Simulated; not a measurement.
## Relaxed lattice of NbAs₂ against the functional

Method: plane-wave DFT with PAW (420 eV, 500 eV for r²SCAN). Each run relaxes cell and atoms to zero pressure from this start:

```yaml
crystal:
  lattice:
    - [4.67850, -1.69115, 0.00000]
    - [4.67850, 1.69115, 0.00000]
    - [-3.83223, 0.00000, 6.78449]
  atoms:
    - { symbol: Nb, position: [0.84440, 0.84440, 0.30440] }
    - { symbol: Nb, position: [0.15560, 0.15560, 0.69560] }
    - { symbol: As, position: [0.07290, 0.20690, 0.02570] }
    - { symbol: As, position: [0.79310, 0.92710, 0.97430] }
    - { symbol: As, position: [0.60680, 0.58280, 0.39280] }
    - { symbol: As, position: [0.41720, 0.39320, 0.60720] }
```

| Property | Result |
| --- | --- |
| Γ-centred k-mesh | 12×12×6 |
| occupation rule | Gaussian smearing, 0.1 eV |
| spin treatment | unpolarised |

Lengths are those of the conventional cell, space group C2/m.

Order by relaxed volume, smallest first.
A. PBEsol
B. LDA
C. PBE

B (17.39 Å³/atom), A (17.71 Å³/atom), C (18.38 Å³/atom).

```tsv
functional	a (Å)	b (Å)	c (Å)	β (°)	volume (Å³/atom)	gap on mesh (eV)
LDA	9.275	3.343	7.722	119.38	17.39	metal
PBEsol	9.333	3.362	7.772	119.39	17.71	metal
PBE	9.435	3.411	7.868	119.41	18.38	metal
```

1 further run of this set didn't finish or converge.

Cost: 3 runs of about 31 core-minutes in all, on Oxide Virtual Turin-like Processor (Zen 5) (shared hosts).